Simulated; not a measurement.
# TePd under changes of volume

One of the cells (21.171 Å³/atom); the others are scaled copies at fixed shape and fractional positions:

```
Te Pd
1.0
     4.15210    0.00000    0.00000
    -2.07605    3.59582    0.00000
     0.00000    0.00000    5.67190
Te Pd
2 2
Direct
  0.66667 0.33333 0.75000
  0.33333 0.66667 0.25000
  0.00000 0.00000 0.50000
  0.00000 0.00000 0.00000
```

```yaml
Program: an electronic-structure code
Functional: PBE
Potentials_or_basis: all-electron LAPW, scalar-relativistic
Cutoff: 256 eV (chosen from the basis error)
Basis_error_allowed: 0.001 eV/atom
k_mesh: 7 × 7 × 5
Occupations: fermi-dirac, width 0.05 eV
Spin: no spin polarisation
```

```tsv
volume (Å³/atom)	energy over the lowest point (meV/atom)	pressure (GPa)
19.900	81.99	13.4
20.324	?	?
20.747	28.16	7.2
21.171	12.57	4.6
21.594	3.42	2.3
22.018	0.00	0.3
22.441	1.67	-1.5
```

What does the run at 20.324 Å³/atom give?

Energy over the lowest point 51.00 meV/atom; pressure 10.1 GPa.

Worked out: A Birch-Murnaghan fit of order 3 (a polynomial in V^(-2/3)) to the other rows has its minimum at 22.08 Å³/atom with B0 = V·E''(V) = 99 GPa and B' = 5.1 at fixed shape and positions, which overstates the stiffness. It gives 50.97 meV/atom at 20.324 Å³/atom, against the run's 51.00, and -dE/dV = 10.1 GPa, against 10.1.

Energies are extrapolated to zero smearing.

Run times: 7 timed runs behind this (PBE single point; inputs of 4 atoms) took 8.4 to 10 s of wall time each (median 8.9 s), on 2 threads of Intel Xeon 6975P-C (Granite Rapids). Launch command: `dft run input.yaml --threads 2 --pin off --max-ram 6144MiB --backend cpu --events-out ev --progress --plain --runs-dir out`. The hosts were shared, so the times are rough. The program was a development build.
